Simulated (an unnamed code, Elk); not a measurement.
# Deep levels in GeAs

```
Ge As
1.0
    -1.85750    1.85750    2.91600
     1.85750   -1.85750    2.91600
     1.85750    1.85750   -2.91600
Ge As
1 1
Direct
  0.00000 0.00000 0.00000
  0.41400 0.41400 0.00000
```

Atom numbers follow the list: Ge1, As2.

The geometry is COD entry 1528444, unchecked; take it as a test cell.

Computed with DFT, PBE, all-electron APW+lo, Dirac cores, scalar-relativistic bands (Elk 11.2.3 with local patches).

Numerical set-up: a Γ-centred 12×12×12 k mesh, Fermi–Dirac smearing of 0.0272 eV, R·Kmax = 8 on the mean sphere radius, lmax = 10, no spin polarisation; the unnamed code's LAPW agrees with Elk's plain run of this crystal in finding no gap (where the two part, Elk's levels and gaps are left out).

Levels are Kohn–Sham eigenvalues in eV below the Fermi level. Cores are solved by the Dirac equation on point nuclei, without Breit or QED terms; the bands are scalar-relativistic. These are initial-state values: measured binding energies are usually larger (except deep s levels of the heaviest atoms), while splittings and shifts carry over better.

Ge1 (sphere radius 2.09 bohr, 29.71 e inside): 1s 10953.3, 2s 1366.57, 2p1/2 1214.99, 2p3/2 1183.12, 3s 163.80, 3p1/2 113.83, 3p3/2 109.56
As2 (sphere radius 2.09 bohr, 30.59 e inside): 1s 11710.9, 2s 1481.14, 2p1/2 1322.73, 2p3/2 1286.16, 3s 185.27, 3p1/2 132.05, 3p3/2 127.03

Question: What are the spin–orbit splittings of the core shells of As2?

Answer: 2p 36.6 eV, 3p 5.0 eV.

Shifts from these values (positive: deeper below the Fermi level) under changes of the run:

| change | Ge1 1s (eV) | Ge1 3p3/2 (eV) | As2 1s (eV) | As2 3p3/2 (eV) |
| --- | --- | --- | --- | --- |
| volume scaled by 1.05 | -0.03 | -0.05 | -0.05 | -0.07 |
| functional PBEsol | ? | -0.24 | ? | -0.23 |
| volume scaled by 0.95 | +0.04 | +0.06 | +0.05 | +0.08 |
| functional revPBE | +0.82 | +0.08 | +0.83 | +0.07 |

Question: Fill in "As2 1s (eV)" for the row "functional PBEsol".

Answer: -9.47.

Question: What belongs in the row "functional PBEsol", column "Ge1 1s (eV)"?

Answer: -9.18.

Wall times with 2 atoms in the input: unnamed code, 2.6 min, on one thread of Arm Neoverse V1 (where recorded). Some hosts were shared with other jobs. The unnamed code was a development build.
